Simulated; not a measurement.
**HgTe (zincblende): a single-point run**

The task is a single-point run on HgTe (zincblende). The structure is shown as the input types it.

Program: an electronic-structure code. Level of theory: DFT r2SCAN, scalar-relativistic, plane waves, PAW. These are calculated values, not measurements.

2 further runs of the same task are left out: 2 that didn't finish.

**Experimental background.**

All values refer to zinc-blende HgTe, a semimetal with inverted band order.

Terahertz cyclotron resonance, measured in transmission at 40 K on epitaxial films between $\mathrm{Cd_{0.6}Hg_{0.4}Te}$ layers, gives masses of surface states, not of bulk band edges. For the bottom surface they are $0.043\,m_0$ in a partially relaxed 200 nm (013) film, $0.038\,m_0$ in a fully strained 80 nm (013) film and $0.030\,m_0$ in a fully strained 80 nm (001) film [1]. The top surface of the 200 nm film gives $0.031\,m_0$ [1]. Because the mass of a linearly dispersing state grows with the Fermi energy, differing carrier densities may explain part of this spread.

Magnetotransport and capacitance at 0.2 K on a 200 nm (013) film, strained to about 60% of full matching with CdTe, lead to an indirect bulk gap of about 3 meV, a rough estimate scaled from the gap of fully strained films [5]. This gap is a product of strain; unstrained cubic HgTe has none, since the $\Gamma_8$ states are degenerate at the zone centre.

Angle-resolved photoemission on a strained (001) film on CdTe places the conduction-band bottom about 50 meV below the Fermi level at room temperature, whereas at 40 K the band is not seen below that level [4]. The energy is therefore a band position relative to a temperature-dependent Fermi level, not a gap. The Hg $5d_{5/2}$ level has a total width of about 1 eV, which the source, supported by theory, takes as evidence of marked $p$–$d$ hybridization [4].

For the band edges at $\Gamma$, experimental values quoted from earlier work are $E(\Gamma_6)-E(\Gamma_8)=-0.29$ and $-0.30$ eV, and a spin-orbit splitting $E(\Gamma_8)-E(\Gamma_7)=0.91$ eV [2], [3]. This splitting is smaller than the value of roughly 1.1 eV that is common in band models. Warming raises $\Gamma_6$ relative to $\Gamma_8$, so the inversion weakens with temperature and a static calculation is best compared with low-temperature data.

Raman spectroscopy, also quoted from earlier work, puts the zone-centre transverse optical mode at $116\ \mathrm{cm^{-1}}$ [2], [3]. The quoted experimental elastic constants are $C_{11}=59.7$, $C_{12}=41.5$ and $C_{44}=22.6$ GPa [2], [3]; the first two lie above the commonly tabulated room-temperature values of roughly 54 and 37 GPa.

Thermopower measurements at 290 K on an n-type sintered polycrystal with $3.5\times10^{17}$ carriers per $\mathrm{cm^3}$ give $-136\ \mathrm{\mu V/K}$, against $-91\ \mathrm{\mu V/K}$ quoted for a p-type sample [2], [3]. Before annealing, the sintered disk had a density of $7.98\pm0.17\ \mathrm{g/cm^3}$, slightly below the fully dense value [2], [3]; it is not a precise test of the cell volume.

Sources

[1] "Cyclotron resonance induced photogalvanic effect in surface states of 200 nm thick strained HgTe films" (2019, arXiv:1902.02972)
[2] "Semi-metals as potential thermoelectric materials: case of HgTe" (2018, arXiv:1801.04324)
[3] "Semi-metals as potential thermoelectric materials" (2018, doi:10.1038/s41598-018-28043-3)
[4] "Topological band inversion in HgTe(001): surface and bulk signatures from photoemission" (2022, arXiv:2212.05425)
[5] "Topological surface states in thick partially relaxed HgTe film" (2018, arXiv:1811.03385)

This is context; the session makes no direct comparison.

## (1) The structure to begin with

The structure is cubic, space group F-43m (No. 216). The conventional cell has a = 6.572 Å, b = 6.572 Å, c = 6.572 Å, α = 90.00°, β = 90.00°, γ = 90.00°. Hg (site symmetry -43m) is surrounded by 4 Te at 2.85 Å. Te (site symmetry -43m) has 4 Hg at 2.85 Å as nearest neighbours.

Structure file:

```
Hg Te
1.0
     0.00000    3.28608    3.28608
     3.28608    0.00000    3.28608
     3.28608    3.28608    0.00000
Hg Te
1 1
Direct
  0.00000 0.00000 0.00000
  0.25000 0.25000 0.25000
```

## (2) Input and run

input.yaml

```yaml
crystal:
  lattice:
    - [0.0, 3.2860752822, 3.2860752822]
    - [3.2860752822, 0.0, 3.2860752822]
    - [3.2860752822, 3.2860752822, 0.0]
  atoms:
    - { symbol: Hg, position: [0.0, 0.0, 0.0] }
    - { symbol: Te, position: [0.25, 0.25, 0.25] }
basis:
  ecutwfc: 500
  ecutrho_ratio: 4
kpoints:
  mp_grid: { grid: [10, 10, 10] }
hamiltonian:
  xc: r2scan
scf:
  occupations: { method: gaussian, width: 0.05 }
  max_iter: 50
output:
  forces: true
  stress: true
magnetization:
  spin_polarized: true
  initial_magnetization: 40
```

Command:

```sh
> dft run input.yaml --threads 2 --pin off --max-ram 2662MiB --backend cpu --events-out ev --progress --plain --runs-dir out
```

**Question.** How will this run end, and is anything wrong with its input?

The program finished normally, with warnings (seeded moment not kept, stability check not made). Its log warns: «the starting moments were not kept: the SCF closed with an absolute magnetisation of 5.8e-6 μB, where they sum to 40 μB in size (2 sites) ...»

In the input, magnetization.spin_polarized is true; magnetization.initial_magnetization is 40. What could go wrong: unrealistic starting moment. The run ends with a total moment of 0.00 μB. The run converged, but that does not make its result sound.

Run again and compare: delete magnetization.spin_polarized and magnetization.initial_magnetization (the default then holds).

Run times: of two timed runs behind this (inputs of 2 atoms), the shorter needed 7.1 s of wall time and the longer 57 s, on 2 threads of Arm Neoverse V2. For example: r2SCAN single point, 7.1 s. The hosts were shared, so the times are rough. The program was a development build.
